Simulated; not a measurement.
Input and command of a calculation (plane waves; scalar-relativistic PAW potentials unless the input names others):

```yaml
crystal:
  lattice:
    - [0.0, 2.5728274882, 2.5728274882]
    - [2.5728274882, 0.0, 2.5728274882]
    - [2.5728274882, 2.5728274882, 0.0]
  atoms:
    - { symbol: Mn, position: [0.0, 0.0, 0.0], spin: 4.42 }
    - { symbol: S, position: [0.5, 0.5, 0.5], spin: 0.14 }
basis:
  ecutwfc: 420
kpoints:
  mp_grid: { grid: [1, 1, 1] }
hamiltonian:
  xc: pbe
scf:
  occupations: { method: gaussian, width: 0.1 }
  max_iter: 80
output:
  forces: true
  eigenvalues: true
  stress: true
magnetization:
  spin_polarized: true
```

```bash
dft run input.yaml --threads 1 --pin off --max-ram 2560MiB --backend cpu --events-out ev --progress --plain --runs-dir out
```

Abridged log:
```
Pseudopotentials: kind: paw
Pseudopotential: Mn, paw, valence charge 15, recommended cutoff 420 eV (normal)
Pseudopotential: S, paw, valence charge 6, recommended cutoff 420 eV (normal)
Functional definition: PBE
Crystal: 2 atoms, lattice volume = 34.061 Å³
Basis set: ecut = 420 eV, 645 PW (Γ), exchange–correlation on 50×50×50 points (8 copies of the dense FFT grid, shifted against one another)
Bands: 17, of which v1, the nominal top of the filled ones, is band 11 counted from 1 (10 counted from 0)
Symmetry: 48 space group operations
Space group: Fm-3m (ITA 225), of the structure as read, at distance tolerance 3.2e-5 Å
Magnetic group: BNS 225.116 (UNI 1618), of the structure as read, at distance tolerance 3.2e-5 Å
k-points: 1
Initial density: superposition of atomic densities (chi_scale 0.1, normalization cell, long waves kept (reshape's long-wave potential 0.00 eV rms))
Starting moments: Σ|m| = 4.56 μB on 2 of 2 sites
Initial wavefunctions: pseudopotential atomic-orbital guess
Functional: x = pbe(κ = 0.804, μ = 0.21951497), c = pbe(β = 0.06672455)
SCF iter   1: F=—  HF=-4787.536243 eV  |F-HF|=—  |Δ(HF+E_count)|=         —  Δρ=1.33e-1 (↑4.24e-2 ↓1.33e-1) dr2=6.57e0  dr2_m=1.44e0  M=5.000 μB ∫|m|=5.001 μB  β_m=0.30  ethr=3.10e-3  ⟨swp⟩=4.5  Hψ=144  notcnv=0
Mixer restart at iter 1: flushing history
spin=Collinear: Kerker preconditioning applied to the charge; magnetization (m = ρ↑ − ρ↓) channel mixes plain (no charge-response kernel on spin).
SCF iter   2: F=—  HF=-4789.066777 eV  |F-HF|=—  |Δ(HF+E_count)|=    1.53e0  Δρ=6.89e-2 (↑3.65e-2 ↓6.89e-2) dr2=1.11e0  dr2_m=7.30e-1  M=5.000 μB ∫|m|=5.001 μB  β_m=0.43  ethr=3.10e-3  ⟨swp⟩=3.0  Hψ=86  notcnv=0
SCF iter   3: F=—  HF=-4790.684469 eV  |F-HF|=—  |Δ(HF+E_count)|=    1.62e0  Δρ=2.01e-2 (↑1.75e-2 ↓2.01e-2) dr2=3.00e-1  dr2_m=5.56e-2  M=5.000 μB ∫|m|=5.001 μB  β_m=0.53  ethr=3.10e-3  ⟨swp⟩=2.0  Hψ=52  notcnv=0
SCF iter   4: F=—  HF=-4791.252442 eV  |F-HF|=—  |Δ(HF+E_count)|=   5.68e-1  Δρ=2.12e-2 (↑6.92e-3 ↓2.12e-2) dr2=2.65e-1  dr2_m=3.01e-2  M=5.000 μB ∫|m|=5.001 μB  β_m=0.77  ethr=1.43e-3  ⟨swp⟩=3.0  Hψ=62  notcnv=0
SCF iter   5: F=—  HF=-4791.523097 eV  |F-HF|=—  |Δ(HF+E_count)|=   2.71e-1  Δρ=8.33e-3 (↑7.94e-3 ↓8.33e-3) dr2=4.19e-2  dr2_m=1.35e-2  M=5.000 μB ∫|m|=5.001 μB  β_m=0.88  ethr=1.26e-3  ⟨swp⟩=3.0  Hψ=65  notcnv=0
SCF iter   6: F=—  HF=-4791.544126 eV  |F-HF|=—  |Δ(HF+E_count)|=   2.10e-2  Δρ=8.50e-3 (↑4.40e-3 ↓8.50e-3) dr2=5.03e-2  dr2_m=1.88e-3  M=5.000 μB ∫|m|=5.001 μB  β_m=0.88  ethr=2.00e-4  ⟨swp⟩=2.5  Hψ=71  notcnv=0
SCF iter   7: F=—  HF=-4791.544561 eV  |F-HF|=—  |Δ(HF+E_count)|=   4.35e-4  Δρ=4.52e-3 (↑1.03e-3 ↓4.52e-3) dr2=1.04e-2  dr2_m=1.09e-3  M=5.000 μB ∫|m|=5.001 μB  β_m=0.94  ethr=2.00e-4  ⟨swp⟩=2.0  Hψ=51  notcnv=0
SCF iter   8: F=—  HF=-4791.545497 eV  |F-HF|=—  |Δ(HF+E_count)|=   9.35e-4  Δρ=1.19e-3 (↑1.93e-4 ↓1.19e-3) dr2=7.11e-4  dr2_m=8.91e-5  M=5.000 μB ∫|m|=5.001 μB  β_m=0.97  ethr=4.94e-5  ⟨swp⟩=2.0  Hψ=48  notcnv=0
   ...
SCF iter   3: F=—  HF=-4791.624881 eV  |F-HF|=—  |Δ(HF+E_count)|=   1.01e-2  Δρ=2.01e-3 (↑7.68e-4 ↓2.01e-3) dr2=2.66e-3  dr2_m=2.23e-4  M=5.000 μB ∫|m|=5.005 μB  ethr=4.76e-6  ⟨swp⟩=1.0  Hψ=120  notcnv=0
SCF iter   4: F=—  HF=-4791.625275 eV  |F-HF|=—  |Δ(HF+E_count)|=   3.93e-4  Δρ=3.67e-4 (↑1.08e-4 ↓3.67e-4) dr2=7.56e-5  dr2_m=9.60e-6  M=5.000 μB ∫|m|=5.013 μB  ethr=4.76e-6  ⟨swp⟩=1.0  Hψ=87  notcnv=0
SCF iter   5: F=—  HF=-4791.625272 eV  |F-HF|=—  |Δ(HF+E_count)|=   2.22e-6  Δρ=3.16e-5 (↑3.16e-5 ↓2.66e-5) dr2=3.67e-7  dr2_m=1.39e-7  M=5.000 μB ∫|m|=5.013 μB  ethr=4.58e-7  ⟨swp⟩=1.0  Hψ=76  notcnv=0
SCF iter   6: F=-4791.625272 eV  HF=-4791.625272 eV  |F-HF|=2.72e-8  |Δ(HF+E_count)|=   1.32e-8  Δρ=6.60e-6 (↑5.24e-6 ↓6.60e-6) dr2=3.08e-8  dr2_m=1.93e-9  M=5.000 μB ∫|m|=5.013 μB  ethr=4.76e-10  ⟨swp⟩=1.5  Hψ=93  notcnv=0
SCF iter   7: F=-4791.625272 eV  HF=-4791.625272 eV  |F-HF|=2.72e-8  |Δ(HF+E_count)|=  1.91e-11  Δρ=6.57e-6 (↑5.26e-6 ↓6.57e-6) dr2=3.07e-8  dr2_m=1.92e-9  M=5.000 μB ∫|m|=5.013 μB  ethr=1.47e-10  ⟨swp⟩=1.0  Hψ=101  notcnv=0
SCF 2 converged in 7 iterations: F = -4791.625272 eV  dr2 = 3.07e-8
Initial wavefunctions: those read from a saved state, or passed on in memory by an earlier step or the calling program
SCF iter   1: F=—  HF=-4791.625272 eV  |F-HF|=—  |Δ(HF+E_count)|=         —  Δρ=6.57e-6 (↑5.26e-6 ↓6.57e-6) dr2=3.08e-8  dr2_m=1.93e-9  M=5.000 μB ∫|m|=5.013 μB  β_m=0.30  ethr=1.46e-10  ⟨swp⟩=1.0  Hψ=150  notcnv=0
SCF iter   2: F=—  HF=-4791.625272 eV  |F-HF|=—  |Δ(HF+E_count)|=   3.88e-8  Δρ=6.08e-5 (↑4.16e-6 ↓6.08e-5) dr2=1.50e-6  dr2_m=2.64e-7  M=5.000 μB ∫|m|=5.013 μB  β_m=0.17  ethr=1.46e-10  ⟨swp⟩=4.0  Hψ=104  notcnv=0  recentre
SCF iter   3: F=-4791.625272 eV  HF=-4791.625272 eV  |F-HF|=1.57e-9  |Δ(HF+E_count)|=   4.11e-8  Δρ=3.53e-6 (↑3.53e-6 ↓1.84e-6) dr2=2.99e-9  dr2_m=1.30e-9  M=5.000 μB ∫|m|=5.013 μB  ethr=1.46e-10  ⟨swp⟩=2.0  Hψ=102  notcnv=0
SCF 3 converged in 3 iterations: F = -4791.625272 eV  dr2 = 2.99e-9
SCF converged after 3 iterations
Magnetization: 5.0000 μB (13.0000 up, 8.0000 down)
Absolute magnetization: 5.0119 μB (∫|ρ↑−ρ↓|, with the PAW one-centre terms)
Spin contamination: 0.0083 ħ² per cell (⟨S²⟩ above its minimum at these occupations)
Per-site moments (μB) at R_I (Å): [(3.69490988, 1.06129133), (0.61642606, 1.06129133)]
Free energy (F): -4791.625272 eV
Harris-Foulkes:  -4791.625272 eV  (|F-HF|=1.57e-9)
Internal energy: -4791.547331 eV  (E = F + TS)
E sigma→0 (E₀):  -4791.586302 eV
Entropy (-TS):   -0.077941 eV (-38.970 meV/atom)
Fermi energy:    10.579494 eV
--- Forces (eV/Å), atoms counted from 1 ---
  atom   1  Mn     0.00000000     0.00000000     0.00000000
  atom   2  S      0.00000000     0.00000000     0.00000000
--- Stress (GPa, compression-positive) ---
       33.696304     -10.128366      10.128366
      -10.128366      33.696304     -10.128366
       10.128366     -10.128366      33.696304
  P = ⅓ Tr σ = 33.6963 GPa (336.963 kbar)
```

Question: What should be changed?

Answer: The fault is one k-point for a small cell (kpoints.mp_grid.grid: [14, 14, 14] → [1, 1, 1], the first being the value of the sound run). Setting it back cures it. The run converged all the same, with an energy at zero smearing 5.1 eV/atom above the reference's, pressure 33.70 GPa, largest force 0.000 eV/Å, no gap on the mesh, so convergence alone doesn't show that an input is right. A reference run from the same start on usual settings converged with pressure -1.59 GPa, largest force 0.000 eV/Å, no gap on the mesh.

It took 3.2 s on 1 thread of Arm Neoverse V1, on a shared host, peak memory 0.26 GiB.